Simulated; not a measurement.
## Exchange couplings of CrSe₂ (P-3m1)

```yaml
crystal:
  lattice:
    - [3.52807, 0.00000, 0.00000]
    - [-1.76403, 3.05539, 0.00000]
    - [0.00000, 0.00000, 5.77303]
  atoms:
    - { symbol: Cr, position: [0.00000, 0.00000, 0.00000] }
    - { symbol: Se, position: [0.66667, 0.33333, 0.75285] }
    - { symbol: Se, position: [0.33333, 0.66667, 0.24715] }
```

The geometry is a structure from the Materials Project, held fixed and not relaxed.

Settings: PBE, 9×9×5 k mesh, Fermi–Dirac smearing of 0.1 eV. PAW means the program on its default frozen-core files. Site moments are integrated in spheres about the atoms. Start moments (μB): Cr1 2.4, Se2 -0.2, Se3 -0.2.

Site moments (μB): Cr1 2.40, Se2 -0.16, Se3 -0.16. Cell moment 2.21 μB.

Couplings come from the force theorem (directions of the magnetic atoms constrained, all else relaxed) on a 9×9×5 mesh, with E = −Σ J e_i·e_j over ordered pairs of unit vectors, so positive J favours parallel moments.

```
                    pair  count  J PAW (meV)
        Cr1–Cr at 3.53 Å      6        +4.16
        Cr1–Cr at 5.77 Å      2        +2.12
        Cr1–Cr at 6.11 Å      6        +2.39
        Cr1–Cr at 6.77 Å     12        +0.85
        Cr1–Cr at 7.06 Å      6        +1.79
        Cr1–Cr at 8.41 Å     12        -0.29
        Cr1–Cr at 9.12 Å     12        +0.11
        Cr1–Cr at 9.33 Å     12        -0.02
       Cr1–Cr at 10.58 Å      6        +0.28
Cr1–Cr at 10.98 Å, set 1     12        +0.03
Cr1–Cr at 10.98 Å, set 2     12        -0.04
       Cr1–Cr at 11.55 Å      2        -0.08
       Cr1–Cr at 12.06 Å     12        -0.04
       Cr1–Cr at 12.07 Å     12        -0.03
       Cr1–Cr at 12.22 Å      6        +0.17
       Cr1–Cr at 12.72 Å     12        -0.03
```

Pairs at one distance with different couplings are listed as sets.

Q: What ordering temperature follows for classical moments?

A: 487 K in mean field, and 401 K by Tyablikov's decoupling, from all shells, not only those listed. Mean field overestimates it as a rule, and the couplings show only that this order is stable against small turns, not that no other order lies lower.

The couplings come from one mesh, and their convergence in k wasn't tested.

The runs typed with the search for lower states off end where their start leads. The magnetic state is the one that this cell and start allow. It needn't be the compound's measured order, which may need a larger cell or be absent.

The run behind this (3 atoms in its input) needed 2.2 min of wall time on 2 threads of Arm Neoverse V2, with a peak memory of 1.4 GiB. Launch command: `dft run input.yaml --threads 2 --pin off --max-ram 6144MiB --backend cpu --events-out ev --progress --plain --runs-dir out`. The host was shared, and the program was a development build.
